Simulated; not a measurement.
## TiO$_{2}$: predicting SCF behaviour

The cell (6 atoms) is TiO$_{2}$ as a measured crystal structure (space group P4_2/mnm). Source: COD entry 9015662; the sample's temperature and pressure aren't taken into account, and it need not be the stable phase.

```xyz
6
Lattice="4.5937 0.0000 0.0000 0.0000 4.5937 0.0000 0.0000 0.0000 2.9587" Properties=species:S:1:pos:R:3 pbc="T T T"
Ti    0.0000    0.0000    0.0000
Ti    2.2969    2.2969    1.4793
O     1.4001    1.4001    0.0000
O     0.8968    3.6969    1.4793
O     3.1936    3.1936    0.0000
O     3.6969    0.8968    1.4793
```

Atoms are numbered from 1 in the order listed.

Method: DFT, r2SCAN, PAW, plane waves, scalar-relativistic in a development build ahead of 0.2.0.

| Setting | Value |
| --- | --- |
| Plane-wave cutoff | 500 eV |
| k-point mesh | 4×4×7 (Γ-centred) |
| Occupations | Fermi–Dirac smearing, 0.02 eV |
| Valence electrons | 48 |
| Spin | off |

The starting density is a sum of atomic densities corrected by a trained network, so it is already close to self-consistency.

Gaps of semilocal functionals run low against measured ones.

Default run: converged in 8 iterations, with a gap of 2.22 eV on the k-mesh. The search for lower states is off, and runs that name a mixer don't switch to direct minimisation.

Problem. What happens with 0 bands beyond the filled ones (limit 100 iterations)?

Solution. Input refused. inconsistent input (scf.n_extra_bands, scf.occupations.method): n_bands = 24 leaves no empty band above the 24 bands per channel that the deck's 48 electrons occupy, and the occupations search for the Fermi level (a smearing at a finite width, or tetrahedra): [...]

Problem. Change to Fermi–Dirac width 0.001 eV, no switch to direct minimisation (limit 100 iterations). Does it converge, and to what?

Solution. Converged in 8 iterations: free energy unchanged, zero-width estimate unchanged.

Problem. What happens with negative β?

Solution. Input refused. invalid value for `scf.mixing.beta`: must be finite and in (0, 1]; got -0.3

Problem. Change to Fermi–Dirac smearing, width 2.0 eV (limit 100 iterations). Does it converge, and to what?

Solution. Converged in 7 iterations: free energy shifted by -2006 meV/atom, zero-width estimate shifted by +302 meV/atom, so these numbers say nothing of the material, forces change by up to 1.002 eV/Å, pressure 40.7 GPa against -0.1.

Problem. Change to 1 band beyond the filled ones (limit 100 iterations). Does it converge, and to what?

Solution. Converged in 8 iterations: the same free energy.

Command:
```sh
dft run input.yaml --threads 2 --pin off --max-ram 5120MiB --backend cpu --events-out ev --progress --plain --runs-dir out
```

Machine: 2 threads of Arm Neoverse V2 (shared host).

Problem. About how long does the default run take there, and how much memory does it need?

Solution. 4.9 s, 0.49 GiB (8 iterations, 24 k-points after symmetry).
